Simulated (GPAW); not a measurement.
The system is Te.

```
Te
1.0
     4.45400    0.00000    0.00000
    -2.22700    3.85728    0.00000
     0.00000    0.00000    5.92400
Te
3
Cartesian
  1.6279 2.8197 0.0000
  -0.5991 1.0376 3.9493
  1.1981 0.0000 1.9747
```

```yaml
Program: GPAW 26.7.0
Task: relaxation of cell and atoms
Functional: PBEsol
Dispersion: D4
Potentials_or_basis: PAW data sets generated in the run's folder for this functional
Cutoff: 600 eV
Basis: pw
k_mesh: 7 × 7 × 5
Occupations: fermi-dirac, width 0.05 eV
Spin: no spin polarisation
```

At the start: pressure -2.5 GPa; volume 33.93 Å³/atom.

Problem. How do energy, volume and symmetry change on relaxing?

Solution. Over 10 steps the energy falls by 34.0 meV/atom and the volume is 30.60 Å³/atom (-9.8 %); space group P3_121 (No. 152, to 0.05 Å).

The path:
| step | energy change (eV) | largest force (eV/Å) | pressure (GPa) | volume (Å³) |
| --- | --- | --- | --- | --- |
| 1 | 0.0000 | 0.0633 | -2.55 | 101.78 |
| 2 | -0.0118 | 0.0980 | -2.23 | 101.00 |
| 3 | -0.0539 | 0.3353 | 0.44 | 95.30 |
| 4 | -0.0589 | 0.3060 | 0.35 | 95.22 |
| 5 | -0.0968 | 0.0364 | 0.33 | 92.22 |
| 6 | -0.0987 | 0.0153 | 0.05 | 92.20 |
| 7 | -0.0992 | 0.0362 | -0.04 | 92.13 |
| 8 | -0.0997 | 0.0471 | -0.10 | 92.07 |
| 9 | -0.1008 | 0.0571 | -0.17 | 91.94 |
| 10 | -0.1021 | 0.0498 | -0.18 | 91.81 |

Final structure:
```
CELL_PARAMETERS angstrom
4.23005 0.00000 0.00000
-2.11502 3.66333 0.00000
0.00000 0.00000 5.92471
ATOMIC_POSITIONS crystal
Te 0.70641 0.70641 0.00000
Te 0.00000 0.29359 0.66667
Te 0.29359 0.00000 0.33333
```

Caveat: the real-space grid changes only in steps as the cell moves.

Cost: the PBEsol+D4 cell relaxation behind this (3 atoms in its input) took 10 min (wall time) on one thread of Arm Neoverse V1. The host was shared with other jobs.
